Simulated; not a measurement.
Superlattices of relaxed bulk AlAs (F-43m, 22.84 Å³/atom, gap on the mesh 1.34 eV) and InAs in the same structure; m/n counts planes of the exchanged element, first for AlAs. Cell and atoms are relaxed, and the formation energy counts from both relaxed end members.

Theory: DFT PBEsol, scalar-relativistic, plane waves, PAW.

Settings: cutoff 420 eV, Γ-centred mesh 8×8×6 on the computed 4-atom cell, Gaussian smearing of 0.10 eV; no spin polarisation.

Start (1/1 along [001]):

```xyz
4
Lattice="4.1585 0.0000 0.0000 0.0000 4.1585 0.0000 0.0000 0.0000 5.8810" Properties=species:S:1:pos:R:3 pbc="T T T"
Al    0.0000    0.0000    0.0000
In    2.0792    2.0792    2.9405
As    0.0000    2.0792    1.4703
As    2.0792    0.0000    4.4108
```

Task: Give the relaxed structure and its energy.

Result: The free energy falls by 42 meV/atom.

- formation energy (meV/atom): 11.4
- volume (Å³/atom): 25.33
- gap on the mesh (eV): 0.64

Relaxed structure:
```yaml
crystal:
  lattice:
    - [4.15510, 0.00000, 0.00000]
    - [0.00000, 4.15510, 0.00000]
    - [0.00000, 0.00000, 5.86862]
  atoms:
    - { symbol: Al, position: [0.00000, 0.00000, 0.00000] }
    - { symbol: In, position: [0.50000, 0.50000, 0.50000] }
    - { symbol: As, position: [0.00000, 0.50000, 0.22926] }
    - { symbol: As, position: [0.50000, 0.00000, 0.77074] }
```

It took 98 s on 2 threads of Intel(R) Xeon(R) Processor @ 2.50GHz (Skylake/Cascade Lake), with other jobs on the host, peak memory 0.48 GiB.